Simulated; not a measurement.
**Cs2NaYF6 single point**

The input, for the program (plane waves, PAW):

```yaml
crystal:
  lattice:
    - [0.0, 4.540969, 4.540969]
    - [4.540969, 0.0, 4.540969]
    - [4.540969, 4.540969, 0.0]
  atoms:
    - { symbol: F, position: [0.75, 0.25, 0.25] }
    - { symbol: F, position: [0.25, 0.75, 0.25] }
    - { symbol: F, position: [0.25, 0.75, 0.75] }
    - { symbol: F, position: [0.75, 0.25, 0.75] }
    - { symbol: F, position: [0.25, 0.25, 0.75] }
    - { symbol: F, position: [0.75, 0.75, 0.25] }
    - { symbol: "Y", position: [0.0, 0.0, 0.0] }
    - { symbol: Cs, position: [0.25, 0.25, 0.25] }
    - { symbol: Cs, position: [0.75, 0.75, 0.75] }
    - { symbol: Na, position: [0.5, 0.5, 0.5] }
  symmetry: { tolerance: 0.0003 }
kpoints:
  mp_grid: { grid: [5, 5, 5], shift: [0, 0, 0] }
  band_path:
    path:
      - [0.0, 0.0, 0.0]
      - [0.5, 0.0, 0.5]
      - [0.625, 0.25, 0.625]
      - [0.375, 0.375, 0.75]
      - [0.0, 0.0, 0.0]
      - [0.5, 0.5, 0.5]
      - [0.5, 0.25, 0.75]
      - [0.5, 0.0, 0.5]
    npoints: 8
magnetization:
  spin_polarized: false
scf:
  occupations: { method: gaussian, width: 0.0868 }
  lower_state_search: "off"
  max_iter: 200
hamiltonian:
  pseudopotentials: { kind: paw }
  xc: pbe
basis:
  ecutwfc: 420
  fft_grid_basis: typed
output:
  forces: true
  stress: true
  eigenvalues: true
  bader: true
  populations: true
  elf: true
  write_potential: true
  volumetric_format: npy
  dos:
    e_range: [-12, 8]
    de: 0.05
    projected: { site_lists: { Cs: [Cs], F: [F], Na: [Na], "Y": ["Y"] } }
checkpoint:
  read: saved_state
```

The saved state is an earlier solution for the same cell, perhaps on another mesh. 

Output (shortened):

```
Pseudopotentials: kind: paw
Pseudopotential: F, paw, valence charge 7, recommended cutoff 420 eV (normal), F.paw
Pseudopotential: Y, paw, valence charge 11, recommended cutoff 420 eV (normal), Y.paw
Pseudopotential: Cs, paw, valence charge 9, recommended cutoff 420 eV (normal), Cs.paw
Pseudopotential: Na, paw, valence charge 9, recommended cutoff 420 eV (normal), Na.paw
Functional definition: PBE
  exchange = pbe_x(kappa = kappa, mu = beta*pi^2/3)
  correlation = pbe_c(beta = beta)
Crystal: 10 atoms, lattice volume = 187.273 Å³
Basis set: ecut = 420 eV, 3695 PW (Γ), exchange–correlation on 90×90×90 points (8 copies of the dense FFT grid, shifted against one another)
Bands: 50, of which v1, the nominal top of the filled ones, is band 40 counted from 1 (39 counted from 0)
Symmetry: 48 space group operations
Space group: Fm-3m (ITA 225), of the structure as read, at distance tolerance 1.7e-3 Å
k-points: 10 of 125
Initial density: read from a saved state, or passed on in memory by an earlier SCF of this step, an earlier step, the calling program or the single point that the run made first
Functional: x = pbe(κ = 0.804, μ = 0.2195), c = pbe(β = 0.0667)
SCF iter   1: F=—  Δρ=4.23e-4  dr2=2.30e-4
SCF iter   2: F=—  Δρ=2.21e-4  dr2=6.17e-5
SCF iter   3: F=—  Δρ=1.19e-4  dr2=1.78e-5
SCF iter   4: F=—  Δρ=2.15e-5  dr2=6.63e-7
SCF iter   5: F=-21543.1601 eV  Δρ=4.37e-6  dr2=2.53e-8
Free energy (F): -21543.1601 eV
Harris-Foulkes:  -21543.1601 eV  (|F-HF|=5.63e-8)
Internal energy: -21543.1601 eV  (E = F + TS)
E sigma→0 (E₀):  -21543.1601 eV
Fermi energy:    5.7779 eV
--- Forces (eV/Å), atoms counted from 1 ---
  atom   1  F     -1.1434     0.0000     0.0000
  atom   2  F      0.0000    -1.1434     0.0000
  atom   3  F      1.1434     0.0000     0.0000
  atom   4  F      0.0000     1.1434     0.0000
  atom   5  F      0.0000     0.0000    -1.1434
  atom   6  F      0.0000     0.0000     1.1434
  atom   7  Y      0.0000     0.0000     0.0000
  atom   8  Cs     0.0000     0.0000     0.0000
  atom   9  Cs     0.0000     0.0000     0.0000
  atom  10  Na     0.0000     0.0000     0.0000
--- Stress (GPa, compression-positive) ---
       -1.2055       0.0000       0.0000
        0.0000      -1.2055       0.0000
        0.0000       0.0000      -1.2055
  P = ⅓ Tr σ = -1.2055 GPa (-12.055 kbar)
--- Löwdin populations: 10 sites ---
  site symbol       q [e]
     0      F      7.6154
     1      F      7.6154
     2      F      7.6154
     3      F      7.6154
     4      F      7.6154
     5      F      7.6154
     6      Y      9.6589
     7     Cs      8.0558
     8     Cs      8.0558
     9     Na      8.2460
  spilling = 0.0036 (of n_electrons = 80.0000)
--- Bader charges: 10 sites ---
  site symbol  charge [e]  shift [e]
     0      F     -0.8309     0.0001
     1      F     -0.8309     0.0001
     2      F     -0.8309     0.0001
     3      F     -0.8309     0.0001
     4      F     -0.8309     0.0001
     5      F     -0.8309     0.0001
     6      Y      2.3053     0.0002
     7     Cs      0.8932     0.0000
     8     Cs      0.8932     0.0000
     9     Na      0.8938     0.0006
```

Total energies depend on the potentials used, so only differences within one code and one set of settings carry meaning.

Origin: a database entry at a rescaled volume.

The run behind this (10 atoms in its input) took 65 s (wall time) on one thread (processor not recorded). The program was a development build.
